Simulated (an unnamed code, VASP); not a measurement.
# Li2O: VASP beside the unnamed code

```xyz
3
Lattice="3.2907 0.0000 0.0000 1.6453 2.8498 0.0000 1.6453 0.9499 2.6868" Properties=species:S:1:pos:R:3 pbc="T T T"
O     0.0000    0.0000    0.0000
Li    1.6453    0.9499    0.6717
Li    4.9360    2.8498    2.0151
```

The cell comes from a database or a generator and needn't be the stable form of this composition.

Alike in both runs: task single point; functional RPBE; k mesh 10 × 10 × 10; occupations gaussian, width 0.02 eV; no spin polarisation.

|  | VASP | unnamed code |
| --- | --- | --- |
| version | VASP 6.6.1 | unnamed code |
| potentials or method | VASP PAW PBE potentials, release 54 (O, Li_sv) | unnamed-code PAW |
| plane-wave cutoff (eV) | 520 | 420 |
| valence electrons in the cell | 12 | 12 |

|  | VASP | unnamed code | unnamed code less VASP |
| --- | --- | --- | --- |
| gap on the k mesh at the Fermi level (eV) | 5.06 | 5.09 | +0.027 |
| least direct gap on the mesh (eV) | 5.22 | 5.20 | -0.018 |

 A k mesh can miss the band edges.

How long it took:

|  | VASP | unnamed code |
| --- | --- | --- |
| wall time | not given | 0.42 s |
| run on | 1 core | 2 threads |
| processor | Intel Xeon Platinum 8488C (Sapphire Rapids) | Intel Xeon 6975P-C (Granite Rapids) |
| launch command | `python run.py` | `dft run input.yaml --threads 2 --pin off --max-ram 5632MiB --backend cpu --events-out ev --progress --plain --runs-dir out` |

Each time is that of a single run on a host shared with other jobs, which can slow it. A run may also have computed things that aren't shown. The unnamed code was a development build. These times show the scale of the cost.
